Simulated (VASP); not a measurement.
## ZrBr in VASP: the effect of functional

ZrBr, a slab with vacuum:

```
CELL_PARAMETERS angstrom
3.53121 0.00000 0.00000
1.75347 3.06509 0.00000
0.00000 0.00000 30.76719
ATOMIC_POSITIONS crystal
Br 0.66496 0.66496 0.24377
Br 0.66235 0.66235 0.44207
Br 0.10740 0.10740 0.55793
Br 0.10479 0.10479 0.75623
Zr 0.33086 0.33086 0.30501
Zr 0.99645 0.99645 0.38083
Zr 0.77330 0.77330 0.61917
Zr 0.43889 0.43889 0.69499
```

Alike in all runs:

```yaml
Program: VASP 6.6.1
Task: work function
Cutoff: 520 eV
k_mesh: 7 × 7 × 1
Occupations: fermi-dirac, width 0.05 eV
Spin: no spin polarisation
```

Question: One run gave: largest force 0.48 eV/Å; work function 3.85 eV. Which functional did it use?
A. PW91
B. LDA
C. RPBE
D. PBEsol
E. BLYP

Answer: B.

```csv
functional,potentials or basis,largest force (eV/Å),work function (eV)
LDA,"VASP PAW LDA potentials, release 64 (Br, Zr_sv)",0.48,3.85
PBEsol,"VASP PAW PBE potentials, release 64 (Br, Zr_sv)",0.27,3.60
RPBE,"VASP PAW PBE potentials, release 64 (Br, Zr_sv)",0.25,3.42
revPBE,"VASP PAW PBE potentials, release 64 (Br, Zr_sv)",0.20,3.42
BLYP,"VASP PAW PBE potentials, release 64 (Br, Zr_sv)",0.43,3.36
PW91,"VASP PAW PBE potentials, release 64 (Br, Zr_sv)",0.06,3.61
```

Caveats: the PAW data sets were made with another functional, which shifts forces and pressure a little (some runs).

Runs at the PBE level aren't shown here.

Time and hardware: 6 timed runs behind this needed 5 to 6.6 min of wall time each (median 5.6 min), on one MPI rank of Intel Xeon Platinum 8488C (Sapphire Rapids). Launch command: `mpirun -np 1 vasp_std > vasp.out`. The hosts were shared with other jobs.
